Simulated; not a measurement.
Ionic part of the dielectric constant of CsI at 1 GPa, mode by mode

These are results of DFT LDA, scalar-relativistic, plane waves, PAW, not measurements. Cutoff 420 eV, 6×6×6 k-points (Γ-centred), fixed occupations. No spin polarisation. Phonons by linear response, acoustic sum rule imposed.

Symmetry: Fm-3m, No. 225, cubic system. The conventional cell has a = 7.301 Å, b = 7.301 Å, c = 7.301 Å, α = 90.00°, β = 90.00°, γ = 90.00°. Cs (site symmetry m-3m) has 6 I at 3.65 Å as nearest neighbours. I (site symmetry m-3m) has 6 Cs at 3.65 Å as nearest neighbours.

Spin–orbit coupling is left out, which matters for heavy elements.

The primitive cell has V = 97.28 Å³ and ε∞,zz = 3.177. Each polar mode adds Δε = (4.92064×10⁷/V)·S/ν² along z, with S its oscillator strength in e²/amu, ν in cm⁻¹ and V in Å³.

Q: From these modes, find each Δε and ε0,zz.
| ν (cm⁻¹) | S_zz (e²/amu) |
| --- | --- |
| 82.6 | 0.02219 |

A:
```csv
ν (cm⁻¹),Δε
82.6,1.65
```

The sum is 1.647, so ε0,zz = 4.82; the run's tensor has 4.82.

Q: Where do the longitudinal modes lie for a wave vector along z?

A: At 102 cm⁻¹. The Lyddane–Sachs–Teller product Π(ν_LO/ν_TO)² = 1.52 matches ε0/ε∞ = 1.52.

This rock-salt form isn't the usual stable structure of the compound.

Time and hardware: the LDA phonon run behind this took 58 s (wall time) on one thread (processor not recorded). The program was a development build.
